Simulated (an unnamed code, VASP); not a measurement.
# BP: VASP beside the unnamed code

The input INCAR:

```
SYSTEM = BP
ALGO = Fast
EDIFF = 1E-6
ENCUT = 520
GGA = PS
ISIF = 2
ISMEAR = 0
LASPH = .TRUE.
LCHARG = .FALSE.
LREAL = .FALSE.
LWAVE = .FALSE.
NBANDS = 16
NELM = 80
PREC = Accurate
SIGMA = 0.05
```

File KPOINTS:

```
k-points
0
G
  12 12 6
  0 0 0
```

Contents of POSCAR:

```
BP
1.0
    3.1789465825      0.0000000000      0.0000000000
   -1.5894732913      2.7530484977      0.0000000000
    0.0000000000      0.0000000000      5.2749515351
B P
2 2
Direct
    0.5979797645      0.2597149335      0.5004724161
    0.4020202355      0.7402850665      0.0004724161
    0.7391916216      0.4110653457      0.8745275839
    0.2608083784      0.5889346543      0.3745275839
```

Input for the unnamed code:

```yaml
crystal:
  lattice:
    - [3.1789465825, 0.0, 0.0]
    - [-1.5894732913, 2.7530484977, 0.0]
    - [0.0, 0.0, 5.2749515351]
  atoms:
    - { symbol: B, position: [0.5979797645, 0.2597149335, 0.5004724161] }
    - { symbol: B, position: [0.4020202355, 0.7402850665, 0.0004724161] }
    - { symbol: P, position: [0.7391916216, 0.4110653457, 0.8745275839] }
    - { symbol: P, position: [0.2608083784, 0.5889346543, 0.3745275839] }
basis:
  ecutwfc: 520.0
kpoints:
  mp_grid: { grid: [12, 12, 6] }
hamiltonian:
  xc: pbesol
scf:
  occupations: { method: gaussian, width: 0.05 }
output:
  forces: true
  stress: true
  eigenvalues: true
```

Change from the starting cell: mode 4 frozen in at -0.107 Å and mode 5 at -0.214 Å (largest displacements).

Alike in both runs: task single point; functional PBEsol; k mesh 12 × 12 × 6; occupations gaussian, width 0.05 eV; no spin polarisation.

|  | VASP | unnamed code |
| --- | --- | --- |
| version | VASP 6.6.1 | unnamed code |
| potentials or method | VASP PAW PBE potentials, release 64 (B, P) | scalar-relativistic, plane waves, PAW |
| plane-wave cutoff (eV) | 520 | 520 |
| valence electrons in the cell | 16 | 16 |

|  | VASP | unnamed code | unnamed code less VASP |
| --- | --- | --- | --- |
| gap on the k mesh at the Fermi level (eV) | 0.62 | 0.63 | +0.007 |
| least direct gap on the mesh (eV) | 2.74 | 2.74 | +0.002 |
| pressure (GPa) | -1.3 | -1.4 | -0.12 |
| largest component of the traceless stress (GPa) | 2.46 | 2.45 | -0.013 |
| rms of the force components (eV/Å) | 0.562 | 0.562 | +0.0002 |

Atom by atom the forces differ by 0.001 eV/Å (rms over components).

Caveats: the PAW data sets were made with another functional, which shifts forces and pressure a little (VASP). A k mesh can miss the band edges.

Run times:

|  | VASP | unnamed code |
| --- | --- | --- |
| wall time | not given | 14 s |
| run on | 1 core | 1 thread |
| processor | Intel Xeon Platinum 8488C (Sapphire Rapids) | Intel Xeon Platinum 8488C (Sapphire Rapids) |
| launch command | `mpirun -np 1 vasp_std > vasp.out` | `dft run input.yaml --threads 1 --pin off --max-ram 2048MiB --backend cpu --events-out ev --progress --plain --runs-dir out` |

Each run was timed once on a shared host, so it is rough. A time includes anything else that the run computed. The unnamed code was a development build. These times show the scale of the cost.
